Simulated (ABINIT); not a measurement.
# TiRu (Pm-3m) in ABINIT: a series of runs

The runs below take TiRu through equation of state, with LDA, PBEsol.

Program: ABINIT 10.8.3 (patched build). These are calculated values, not measurements. Logs are shortened: lines on timing, memory, paths and dates and some standing lists are left out, and cuts for length are marked. The log counts tension as positive stress, the text compression.

### 1 The crystal as given

Symmetry: Pm-3m, No. 221, cubic system. The conventional cell has a = 3.067 Å, b = 3.067 Å, c = 3.067 Å, α = 90.00°, β = 90.00°, γ = 90.00°. Around Ru (site symmetry m-3m) lie 8 Ti at 2.66 Å. Around Ti (site symmetry m-3m) lie 8 Ru at 2.66 Å.

### 2 Equation of state, LDA

run.abi

```
# Datasets: one volume each
ndtset 7
getwfk -1
scalecart1 3*0.9795861087
scalecart2 3*0.9864848297
scalecart3 3*0.9932883884
scalecart4 3*1.0000000000
scalecart5 3*1.0066227096
scalecart6 3*1.0131594038
scalecart7 3*1.0196128224

# Pseudopotentials
pp_dirpath "./"
pseudos "Ru.LDA_PW-JTH.xml, Ti.LDA_PW-JTH.xml"

# Structure
acell 3*1.0 Angstrom
rprim
     3.0670000000     0.0000000000     0.0000000000
     0.0000000000     3.0670000000     0.0000000000
     0.0000000000     0.0000000000     3.0670000000
ntypat 2
znucl 44 22
natom 2
typat 1 2
xred
     0.0000000000     0.0000000000     0.0000000000
     0.5000000000     0.5000000000     0.5000000000

# Plane-wave basis
ecut 15.0
pawecutdg 30.0

# k points
kptopt 1
ngkpt 9 9 9
nshiftk 1
shiftk 0.0 0.0 0.0

# Exchange and correlation
ixc 7

# Bands and occupations
nband 18
occopt 3
tsmear 0.00183747

# SCF cycle
nstep 100
tolvrs 1.0e-9

# Output
iomode 3
prtwf 1
prtden 0
prteig 0
prtebands 0
```

Potentials or basis: JTH PAW LDA v2.0.

Run with:

```console
$ abinit run.abi > log 2>&1
```

run.abo:

```text
.Version 10.8.3 of ABINIT
 DATASET    1 : space group Pm -3 m (#221); Bravais cP (primitive cubic)
================================================================================
 Values of the parameters that define the memory need for DATASET  1.
     intxc =       0    ionmov =       0      iscf =      17    lmnmax =      18
     lnmax =       6     mgfft =      20  mpssoang =       3    mqgrid =    3001
     natom =       2  nloc_mem =       2    nspden =       1   nspinor =       1
    nsppol =       1      nsym =      48    n1xccc =       1    ntypat =       2
    occopt =       3   xclevel =       1
       mpw =         517          nfft =        8000          nkpt =          35
 PAW method is used; the additional fine FFT grid is defined by:
   mgfftf=        30    nfftf =     27000
================================================================================
================================================================================
[... 71 lines left out ...]
 DATASET    7 : space group Pm -3 m (#221); Bravais cP (primitive cubic)
================================================================================
 Values of the parameters that define the memory need for DATASET  7.
     intxc =       0    ionmov =       0      iscf =      17    lmnmax =      18
     lnmax =       6     mgfft =      24  mpssoang =       3    mqgrid =    3001
     natom =       2  nloc_mem =       2    nspden =       1   nspinor =       1
    nsppol =       1      nsym =      48    n1xccc =       1    ntypat =       2
    occopt =       3   xclevel =       1
       mpw =         586          nfft =       13824          nkpt =          35
 PAW method is used; the additional fine FFT grid is defined by:
   mgfftf=        30    nfftf =     27000
================================================================================
================================================================================

--------------------------------------------------------------------------------
------------- Echo of variables that govern the present computation ------------
--------------------------------------------------------------------------------
 -outvars: echo values of preprocessed input variables --------
            acell      1.8897261259E+00  1.8897261259E+00  1.8897261259E+00 Bohr
              amu      1.01070000E+02  4.78800000E+01
             ecut      1.50000000E+01 Hartree
           getwfk          -1
              ixc           7
           jdtset        1    2    3    4    5    6    7
         kptrlatt        9    0    0      0    9    0      0    0    9
          kptrlen1     5.10972786E+01
          kptrlen2     5.14571305E+01
          kptrlen3     5.18120184E+01
          kptrlen4     5.21621103E+01
          kptrlen5     5.25075648E+01
          kptrlen6     5.28485325E+01
          kptrlen7     5.31851565E+01
            natom           2
            nband          18
           ndtset           7
            ngfft1         20      20      20
            ngfft2         20      20      20
            ngfft3         24      24      24
            ngfft4         24      24      24
            ngfft5         24      24      24
            ngfft6         24      24      24
            ngfft7         24      24      24
          ngfftdg          30      30      30
             nkpt          35
            nstep         100
             nsym          48
           ntypat           2
           occopt           3
        pawecutdg      3.00000000E+01 Hartree
           prtden           0
        prtebands           0
           prteig           0
            rprim1     3.0043905954E+00  0.0000000000E+00  0.0000000000E+00
                       0.0000000000E+00  3.0043905954E+00  0.0000000000E+00
                       0.0000000000E+00  0.0000000000E+00  3.0043905954E+00
            rprim2     3.0255489727E+00  0.0000000000E+00  0.0000000000E+00
                       0.0000000000E+00  3.0255489727E+00  0.0000000000E+00
                       0.0000000000E+00  0.0000000000E+00  3.0255489727E+00
            rprim3     3.0464154872E+00  0.0000000000E+00  0.0000000000E+00
                       0.0000000000E+00  3.0464154872E+00  0.0000000000E+00
                       0.0000000000E+00  0.0000000000E+00  3.0464154872E+00
            rprim4     3.0670000000E+00  0.0000000000E+00  0.0000000000E+00
                       0.0000000000E+00  3.0670000000E+00  0.0000000000E+00
                       0.0000000000E+00  0.0000000000E+00  3.0670000000E+00
            rprim5     3.0873118503E+00  0.0000000000E+00  0.0000000000E+00
                       0.0000000000E+00  3.0873118503E+00  0.0000000000E+00
                       0.0000000000E+00  0.0000000000E+00  3.0873118503E+00
            rprim6     3.1073598915E+00  0.0000000000E+00  0.0000000000E+00
                       0.0000000000E+00  3.1073598915E+00  0.0000000000E+00
                       0.0000000000E+00  0.0000000000E+00  3.1073598915E+00
            rprim7     3.1271525263E+00  0.0000000000E+00  0.0000000000E+00
                       0.0000000000E+00  3.1271525263E+00  0.0000000000E+00
                       0.0000000000E+00  0.0000000000E+00  3.1271525263E+00
          spgroup         221
           tolvrs      1.00000000E-09
           tsmear      1.83747000E-03 Hartree
            typat      1  2
           useylm           1
           xangst1     0.0000000000E+00  0.0000000000E+00  0.0000000000E+00
                       1.5021952977E+00  1.5021952977E+00  1.5021952977E+00
           xangst2     0.0000000000E+00  0.0000000000E+00  0.0000000000E+00
                       1.5127744863E+00  1.5127744863E+00  1.5127744863E+00
           xangst3     0.0000000000E+00  0.0000000000E+00  0.0000000000E+00
                       1.5232077436E+00  1.5232077436E+00  1.5232077436E+00
           xangst4     0.0000000000E+00  0.0000000000E+00  0.0000000000E+00
                       1.5335000000E+00  1.5335000000E+00  1.5335000000E+00
           xangst5     0.0000000000E+00  0.0000000000E+00  0.0000000000E+00
                       1.5436559252E+00  1.5436559252E+00  1.5436559252E+00
           xangst6     0.0000000000E+00  0.0000000000E+00  0.0000000000E+00
                       1.5536799457E+00  1.5536799457E+00  1.5536799457E+00
           xangst7     0.0000000000E+00  0.0000000000E+00  0.0000000000E+00
                       1.5635762632E+00  1.5635762632E+00  1.5635762632E+00
            xcart1     0.0000000000E+00  0.0000000000E+00  0.0000000000E+00
                       2.8387377003E+00  2.8387377003E+00  2.8387377003E+00
            xcart2     0.0000000000E+00  0.0000000000E+00  0.0000000000E+00
                       2.8587294695E+00  2.8587294695E+00  2.8587294695E+00
            xcart3     0.0000000000E+00  0.0000000000E+00  0.0000000000E+00
                       2.8784454683E+00  2.8784454683E+00  2.8784454683E+00
            xcart4     0.0000000000E+00  0.0000000000E+00  0.0000000000E+00
                       2.8978950141E+00  2.8978950141E+00  2.8978950141E+00
            xcart5     0.0000000000E+00  0.0000000000E+00  0.0000000000E+00
                       2.9170869312E+00  2.9170869312E+00  2.9170869312E+00
            xcart6     0.0000000000E+00  0.0000000000E+00  0.0000000000E+00
                       2.9360295847E+00  2.9360295847E+00  2.9360295847E+00
            xcart7     0.0000000000E+00  0.0000000000E+00  0.0000000000E+00
                       2.9547309143E+00  2.9547309143E+00  2.9547309143E+00
             xred      0.0000000000E+00  0.0000000000E+00  0.0000000000E+00
                       5.0000000000E-01  5.0000000000E-01  5.0000000000E-01
            znucl       44.00000   22.00000

================================================================================

 chkinp: Checking input parameters for consistency, jdtset=   1.

 chkinp: Checking input parameters for consistency, jdtset=   2.
[... 40 lines left out ...]
 getcut: wavevector=  0.0000  0.0000  0.0000  ngfft=  30  30  30
         ecut(hartree)=     30.000   => boxcut(ratio)=   2.14309

--- Pseudopotential description ------------------------------------------------
- pspini: atom type   1  psp file is ./Ru.LDA_PW-JTH.xml
 Pseudopotential format is: paw10
 basis_size (lnmax)=  6 (lmn_size= 18), orbitals=   0   0   1   1   2   2
 Spheres core radius: rc_sph= 2.21046734
 Shapefunction is SIN type: shapef(r)=[sin(pi*r/rshp)/(pi*r/rshp)]**2
 Radius for shape functions =  2.00219127
 Compensation charge density is not taken into account in XC energy/potential

- pspini: atom type   2  psp file is ./Ti.LDA_PW-JTH.xml
 Pseudopotential format is: paw10
 basis_size (lnmax)=  6 (lmn_size= 18), orbitals=   0   0   1   1   2   2
 Spheres core radius: rc_sph= 2.30802695
 Shapefunction is BESSEL type: shapef(r,l)=aa(1,l)*jl(q(1,l)*r)+aa(2,l)*jl(q(2,l)*r)
 Radius for shape functions =  2.01037111
 Compensation charge density is not taken into account in XC energy/potential

   1.57762313E+03                                ecore*ucvol(ha*bohr**3)
--------------------------------------------------------------------------------

================================================================================

--- !BeginCycle
iteration_state: {dtset: 1, }
solver: {iscf: 17, nstep: 100, nline: 4, wfoptalg: 10, }
tolerances: {tolvrs: 1.00E-09, }
...
[... 1303 lines left out ...]
-Cartesian components of stress tensor (GPa)         [Pressure= -2.0156E+01 GPa]
- sigma(1 1)=  2.01561609E+01  sigma(3 2)=  0.00000000E+00
- sigma(2 2)=  2.01561609E+01  sigma(3 1)=  0.00000000E+00
- sigma(3 3)=  2.01561609E+01  sigma(2 1)=  0.00000000E+00

== END DATASET(S) ==============================================================
================================================================================

 -outvars: echo values of variables after computation  --------
            acell      1.8897261259E+00  1.8897261259E+00  1.8897261259E+00 Bohr
           etotal1    -1.5471867936E+02
           etotal2    -1.5471899842E+02
           etotal3    -1.5471862945E+02
           etotal4    -1.5471765048E+02
           etotal5    -1.5471612043E+02
           etotal6    -1.5471409828E+02
           etotal7    -1.5471163973E+02
            fcart1    -0.0000000000E+00 -0.0000000000E+00 -0.0000000000E+00
                      -0.0000000000E+00 -0.0000000000E+00 -0.0000000000E+00
            fcart2    -0.0000000000E+00 -0.0000000000E+00 -0.0000000000E+00
                      -0.0000000000E+00 -0.0000000000E+00 -0.0000000000E+00
            fcart3    -0.0000000000E+00 -0.0000000000E+00 -0.0000000000E+00
                      -0.0000000000E+00 -0.0000000000E+00 -0.0000000000E+00
            fcart4    -0.0000000000E+00 -0.0000000000E+00 -0.0000000000E+00
                      -0.0000000000E+00 -0.0000000000E+00 -0.0000000000E+00
            fcart5    -0.0000000000E+00 -0.0000000000E+00 -0.0000000000E+00
                      -0.0000000000E+00 -0.0000000000E+00 -0.0000000000E+00
[... 38 lines left out ...]
                       0.0000000000E+00  0.0000000000E+00  0.0000000000E+00
           xangst1     0.0000000000E+00  0.0000000000E+00  0.0000000000E+00
                       1.5021952977E+00  1.5021952977E+00  1.5021952977E+00
           xangst2     0.0000000000E+00  0.0000000000E+00  0.0000000000E+00
                       1.5127744863E+00  1.5127744863E+00  1.5127744863E+00
           xangst3     0.0000000000E+00  0.0000000000E+00  0.0000000000E+00
                       1.5232077436E+00  1.5232077436E+00  1.5232077436E+00
           xangst4     0.0000000000E+00  0.0000000000E+00  0.0000000000E+00
                       1.5335000000E+00  1.5335000000E+00  1.5335000000E+00
           xangst5     0.0000000000E+00  0.0000000000E+00  0.0000000000E+00
                       1.5436559252E+00  1.5436559252E+00  1.5436559252E+00
           xangst6     0.0000000000E+00  0.0000000000E+00  0.0000000000E+00
                       1.5536799457E+00  1.5536799457E+00  1.5536799457E+00
           xangst7     0.0000000000E+00  0.0000000000E+00  0.0000000000E+00
                       1.5635762632E+00  1.5635762632E+00  1.5635762632E+00
             xred      0.0000000000E+00  0.0000000000E+00  0.0000000000E+00
                       5.0000000000E-01  5.0000000000E-01  5.0000000000E-01
 Calculation completed.
```

It took 66 s on 1 thread of Arm Neoverse V2, shared host; peak memory 0.11 GiB.

Results:

* Equilibrium volume: 13.83 Å³/atom
* Bulk modulus: 250 GPa
* Pressure derivative of the bulk modulus: 4.4

Energy against volume, from the lowest point:
```tsv
volume (Å³/atom)	energy (meV/atom)
13.559	4.34
13.848	0.00
14.136	5.02
14.425	18.34
14.713	39.16
15.002	66.67
15.290	100.12
```

Caveat: pressures at fixed basis lie under the slope of the energies.

### 3 Equation of state, PBEsol

run.abi, as its differences from that of step 2:

```diff
@@ -13,3 +13,3 @@
 pp_dirpath "./"
-pseudos "Ru.LDA_PW-JTH.xml, Ti.LDA_PW-JTH.xml"
+pseudos "Ru.GGA_PBE-JTH.xml, Ti.GGA_PBE-JTH.xml"
 
@@ -32,2 +32,3 @@
 pawecutdg 30.0
+pawxcdev 0
 
@@ -40,3 +41,3 @@
 # Exchange and correlation
-ixc 7
+ixc -116133
```

Potentials or basis: JTH PAW PBE v2.0.

Run with:

```console
$ abinit run.abi > log 2>&1
```

run.abo:

```text
.Version 10.8.3 of ABINIT
 DATASET    1 : space group Pm -3 m (#221); Bravais cP (primitive cubic)
================================================================================
 Values of the parameters that define the memory need for DATASET  1.
     intxc =       0    ionmov =       0      iscf =      17    lmnmax =      18
     lnmax =       6     mgfft =      20  mpssoang =       3    mqgrid =    3001
     natom =       2  nloc_mem =       2    nspden =       1   nspinor =       1
    nsppol =       1      nsym =      48    n1xccc =       1    ntypat =       2
    occopt =       3   xclevel =       2
       mpw =         517          nfft =        8000          nkpt =          35
 PAW method is used; the additional fine FFT grid is defined by:
   mgfftf=        30    nfftf =     27000
================================================================================
================================================================================
[... 71 lines left out ...]
 DATASET    7 : space group Pm -3 m (#221); Bravais cP (primitive cubic)
================================================================================
 Values of the parameters that define the memory need for DATASET  7.
     intxc =       0    ionmov =       0      iscf =      17    lmnmax =      18
     lnmax =       6     mgfft =      24  mpssoang =       3    mqgrid =    3001
     natom =       2  nloc_mem =       2    nspden =       1   nspinor =       1
    nsppol =       1      nsym =      48    n1xccc =       1    ntypat =       2
    occopt =       3   xclevel =       2
       mpw =         586          nfft =       13824          nkpt =          35
 PAW method is used; the additional fine FFT grid is defined by:
   mgfftf=        30    nfftf =     27000
================================================================================
================================================================================

--------------------------------------------------------------------------------
------------- Echo of variables that govern the present computation ------------
--------------------------------------------------------------------------------
 -outvars: echo values of preprocessed input variables --------
            acell      1.8897261259E+00  1.8897261259E+00  1.8897261259E+00 Bohr
              amu      1.01070000E+02  4.78800000E+01
             ecut      1.50000000E+01 Hartree
           getwfk          -1
              ixc     -116133
[... 150 lines left out ...]
--------------------------------------------------------------------------------

================================================================================

--- !BeginCycle
iteration_state: {dtset: 1, }
solver: {iscf: 17, nstep: 100, nline: 4, wfoptalg: 10, }
tolerances: {tolvrs: 1.00E-09, }
...
[... 1277 lines left out ...]
-Cartesian components of stress tensor (GPa)         [Pressure= -1.5099E+01 GPa]
- sigma(1 1)=  1.50994167E+01  sigma(3 2)=  0.00000000E+00
- sigma(2 2)=  1.50994167E+01  sigma(3 1)=  0.00000000E+00
- sigma(3 3)=  1.50994167E+01  sigma(2 1)=  0.00000000E+00

== END DATASET(S) ==============================================================
================================================================================

 -outvars: echo values of variables after computation  --------
            acell      1.8897261259E+00  1.8897261259E+00  1.8897261259E+00 Bohr
           etotal1    -1.5433101912E+02
           etotal2    -1.5433216690E+02
           etotal3    -1.5433259289E+02
           etotal4    -1.5433237818E+02
           etotal5    -1.5433158283E+02
           etotal6    -1.5433026898E+02
           etotal7    -1.5432849294E+02
            fcart1    -0.0000000000E+00 -0.0000000000E+00 -0.0000000000E+00
                      -0.0000000000E+00 -0.0000000000E+00 -0.0000000000E+00
            fcart2    -0.0000000000E+00 -0.0000000000E+00 -0.0000000000E+00
                      -0.0000000000E+00 -0.0000000000E+00 -0.0000000000E+00
            fcart3    -0.0000000000E+00 -0.0000000000E+00 -0.0000000000E+00
                      -0.0000000000E+00 -0.0000000000E+00 -0.0000000000E+00
            fcart4    -0.0000000000E+00 -0.0000000000E+00 -0.0000000000E+00
                      -0.0000000000E+00 -0.0000000000E+00 -0.0000000000E+00
            fcart5    -0.0000000000E+00 -0.0000000000E+00 -0.0000000000E+00
                      -0.0000000000E+00 -0.0000000000E+00 -0.0000000000E+00
[... 38 lines left out ...]
                       0.0000000000E+00  0.0000000000E+00  0.0000000000E+00
           xangst1     0.0000000000E+00  0.0000000000E+00  0.0000000000E+00
                       1.5021952977E+00  1.5021952977E+00  1.5021952977E+00
           xangst2     0.0000000000E+00  0.0000000000E+00  0.0000000000E+00
                       1.5127744863E+00  1.5127744863E+00  1.5127744863E+00
           xangst3     0.0000000000E+00  0.0000000000E+00  0.0000000000E+00
                       1.5232077436E+00  1.5232077436E+00  1.5232077436E+00
           xangst4     0.0000000000E+00  0.0000000000E+00  0.0000000000E+00
                       1.5335000000E+00  1.5335000000E+00  1.5335000000E+00
           xangst5     0.0000000000E+00  0.0000000000E+00  0.0000000000E+00
                       1.5436559252E+00  1.5436559252E+00  1.5436559252E+00
           xangst6     0.0000000000E+00  0.0000000000E+00  0.0000000000E+00
                       1.5536799457E+00  1.5536799457E+00  1.5536799457E+00
           xangst7     0.0000000000E+00  0.0000000000E+00  0.0000000000E+00
                       1.5635762632E+00  1.5635762632E+00  1.5635762632E+00
             xred      0.0000000000E+00  0.0000000000E+00  0.0000000000E+00
                       5.0000000000E-01  5.0000000000E-01  5.0000000000E-01
 Calculation completed.
```

Run time: 1.7 min. Hardware: 1 thread of Arm Neoverse V2, shared host; peak memory 0.13 GiB.

What came out:

| Quantity | Value |
| --- | --- |
| Equilibrium volume | 14.18 Å³/atom |
| Bulk modulus | 235 GPa |
| Pressure derivative of the bulk modulus | 4.4 |

Energy against volume, from the lowest point:
| volume (Å³/atom) | energy (meV/atom) |
| --- | --- |
| 13.559 | 21.41 |
| 13.848 | 5.80 |
| 14.136 | 0.00 |
| 14.425 | 2.92 |
| 14.713 | 13.74 |
| 15.002 | 31.62 |
| 15.290 | 55.78 |

Caveat: pressures at fixed basis lie under the slope of the energies; the PAW data sets were made with another functional, which shifts forces and pressure a little.
